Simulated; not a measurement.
Crystal: EuCd2P2.

```xyz
5
Lattice="4.3397 0.0000 0.0000 -2.1699 3.7583 0.0000 0.0000 0.0000 7.1326" Properties=species:S:1:pos:R:3 pbc="T T T"
Eu    0.0000    0.0000    0.0000
Cd    0.0000    2.5055    4.5535
Cd    2.1699    1.2528    2.5791
P     0.0000    2.5055    1.7620
P     2.1699    1.2528    5.3707
```

The cell is a database's computed one.

Base run:

```yaml
Program: an electronic-structure code
Functional: BLYP
Potentials_or_basis: built-in PAW
Cutoff: "420 eV (not typed: the program's choice for these potentials)"
k_mesh: 7 × 7 × 4
Occupations: fermi-dirac, width 0.05 eV
Spin: collinear spin, ferromagnetic start
Starting_moments: "[7.0, 0.0, 0.0, 0.0, 0.0] μB"
```

Its results: band gap on the k mesh none (metal or under the smearing width); pressure 4.6 GPa; net moment 6.96 μB per cell; site moments Eu +6.78; Cd +0.00; P -0.01 μB; largest force 0.253 eV/Å.

Question: The run is repeated on the same cell with these changes: functional from BLYP to LDA. What comes out?

Answer: Band gap on the k mesh none (metal or under the smearing width); pressure -5.1 GPa; net moment 6.96 μB per cell; site moments Eu +6.76; Cd +0.00; P -0.02 μB; largest force 0.019 eV/Å.

LDA binds more tightly than BLYP, so the same cell stands under less pressure.

Caveats: spin-orbit coupling is left out, which moves the levels of the heavy elements; a cell with one magnetic atom can't hold antiferromagnetic order, which such compounds often take; without U or exact exchange the f levels are misplaced, which can close gaps and shift moments and volumes; the PAW data sets come from PBE, with cores solved anew for the run's functional, which leaves a small shift of forces and pressure.

Wall-clock times with 5 atoms in the input: LDA band structure, 21 s; BLYP band structure, 21 s. They ran on 2 threads of AMD EPYC 9R14 (Zen 4). Launch command: `dft run input.yaml --threads 2 --pin off --max-ram 5632MiB --backend cpu --events-out ev --progress --plain --runs-dir out`. The times give a sense of scale, and aren't a controlled comparison. The hosts were shared, and the program was a development build.
